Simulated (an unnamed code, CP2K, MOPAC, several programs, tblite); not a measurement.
Energy against volume for SrBrF (P4/nmm) from a database structure, at fixed shape and fractional coordinates, computed by several methods (PBE and r2SCAN, where shown, with plane waves in the unnamed code); the cell shown is that of r2SCAN. With free coordinates or axes held, a curve is too stiff, and on another method's shape its minimum isn't the method's own volume. It is tetragonal, P4/nmm (No. 129); a = 4.218 Å, c = 7.407 Å in the conventional setting, 21.96 Å³ an atom. Sr is surrounded by 4 F at 2.51 Å and 5 Br at 3.23–3.45 Å; Br is surrounded by 5 Sr at 3.23–3.45 Å and 4 F at 3.34 Å; F is surrounded by 4 Sr at 2.51 Å and 4 Br at 3.34 Å. No spin polarisation and no zero-point or thermal motion. Energies count from each curve's lowest point; fits are third-order Birch-Murnaghan.

```
Sr Br F
1.0
     4.21770    0.00000    0.00000
     0.00000    4.21770    0.00000
     0.00000    0.00000    7.40667
Sr Br F
2 2 2
Direct
  0.00000 0.50000 0.81639
  0.50000 0.00000 0.18361
  0.50000 0.00000 0.65002
  0.00000 0.50000 0.34998
  0.50000 0.50000 0.00000
  0.00000 0.00000 0.00000
```

PM7 (MOPAC), on the shape of the cell shown, as a cluster of 48 atoms at the zone centre:
```
V (Å³/atom)  E (meV/atom)
     19.324          0.00
     20.642         92.75
     21.960        195.79
     23.277        296.21
     24.595        385.53
```
The lowest point is an end point, so the minimum isn't bracketed.

GFN2-xTB (tblite), on the shape of the cell shown, as a cluster of 48 atoms at the zone centre:
```
V (Å³/atom)  E (meV/atom)
     19.324          0.00
     20.642          7.91
     21.960         25.75
     23.277         50.31
     24.595         79.42
```
The lowest point is an end point, so the minimum isn't bracketed.

Q: PBE/DZVP (CP2K), on the shape of the cell shown, gives
```
V (Å³/atom)  E (meV/atom)
     19.324        109.16
     20.642         38.06
     21.960          5.18
     23.277          0.00
     24.595         14.71
```
What equilibrium volume and bulk modulus follow?

A: V₀ = 22.91 Å³ an atom and B₀ = 46 GPa.

light PBE (260 eV, its own mesh), on the shape of the cell shown:
```tsv
V (Å³/atom)	E (meV/atom)
20.203	48.80
21.081	38.62
21.960	0.00
22.838	10.39
23.716	6.10
24.595	19.15
```
The points scatter about a smooth fit, as a low cutoff and a light mesh can make them, so no fit is quoted.

PBE, on the shape of its own relaxed cell:
```
V (Å³/atom)  E (meV/atom)
     21.335         13.12
     22.016          3.12
     22.697          0.00
     23.378          2.70
     24.059         10.30
```
V₀ = 22.70 Å³ an atom and B₀ = 45 GPa.

Wall times, where recorded: PBE single point in the unnamed code (11 runs, 6 atoms), 0.57 to 4.2 s each on 2 threads. They ran on Arm Neoverse V2. The times give a sense of scale. The hosts were shared with other jobs. The unnamed code was a development build.
